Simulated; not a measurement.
Gradients around a point defect in KCl with Se replacing Cl

Defect: Se replacing Cl, cell charge -1, 32 atoms; a supercell of KCl (CsCl type, Pm-3m) built from a Materials Project structure (computed, not necessarily an observed phase), with the ions relaxed around the defect (PBE).

```cif
data_K16SeCl15
_symmetry_space_group_name_H-M 'Fm-3m'
_symmetry_Int_Tables_number 225
_cell_length_a 15.3568
_cell_length_b 15.3568
_cell_length_c 15.3568
_cell_angle_alpha 90.000
_cell_angle_beta 90.000
_cell_angle_gamma 90.000
loop_
_atom_site_label
_atom_site_type_symbol
_atom_site_symmetry_multiplicity
_atom_site_Wyckoff_symbol
_atom_site_fract_x
_atom_site_fract_y
_atom_site_fract_z
K1 K 32 f 0.3778 0.8778 0.8778
K6 K 32 f 0.6252 0.1252 0.3748
Se Se 4 b 0.5000 0.0000 0.0000
Cl18 Cl 24 d 0.5000 0.2500 0.2500
Cl21 Cl 8 c 0.7500 0.2500 0.2500
Cl24 Cl 24 e 0.7595 0.5000 0.5000
Cl28 Cl 4 a 0.0000 0.5000 0.5000
```

One atom of each set is listed; the run and its k-mesh use a cell of 32 atoms with edges of 10.86, 10.86, 10.86 Å.

Computed with an electronic-structure code: DFT, PBE, plane waves and PAW, scalar-relativistic, 420 eV cutoff, Γ-centred 2×2×2 k-points, Fermi–Dirac smearing 0.01 eV, cell charge -1.

Conventions: |V_zz| ≥ |V_yy| ≥ |V_xx|, η = (V_xx − V_yy)/V_zz, C_Q = eQV_zz/h.

Moments used: Q(39K) = 60.30 mb; Q(35Cl) = -81.12 mb. A dash for C_Q marks nuclei without such a moment.

Q: List the sites by distance from the defect with their parameters.

A: The run is not spin-polarised.

```csv
site,atoms alike,distance (Å),V_zz (10²¹ V/m²),η,C_Q (MHz)
Se,1,0.00,0.00,–,–
K1,8,3.25,-1.47,0.00,-2.15
Cl24,6,3.98,-1.14,0.00,2.23
Cl18,6,5.43,0.14,0.57,-0.274
K6,8,6.37,0.008,0.00,0.012
Cl21,2,6.65,0.00,–,0
Cl28,1,7.68,0.00,–,0
```

In the pure host every site is cubic and has no gradient, so all of these come from the defect and its images; values under about 0.05 can also be noise of the relaxation.

The impurity has 8 K at 3.25 Å.

The defect repeats with the cell of 32 atoms, so it feels its images. Cl18, K6, Cl21 and Cl28 lie about as near to a second image as to the first, so V_zz and η there (zeros too) aren't those beside a lone defect. The relaxation keeps the site symmetry m-3m of the start, so the impurity can't leave its site; a start off the site could end lower. A uniform background compensates the cell's charge.

The relaxation (3 steps) took 1.8 min of wall time (1.8 min of CPU time) and 1.4 GiB at its peak, on 1 thread of Arm Neoverse V1 (aarch64; 28 cores open to the job, memory cap 3.0 GiB, no GPU), a shared host with a load of 1.0 a core.
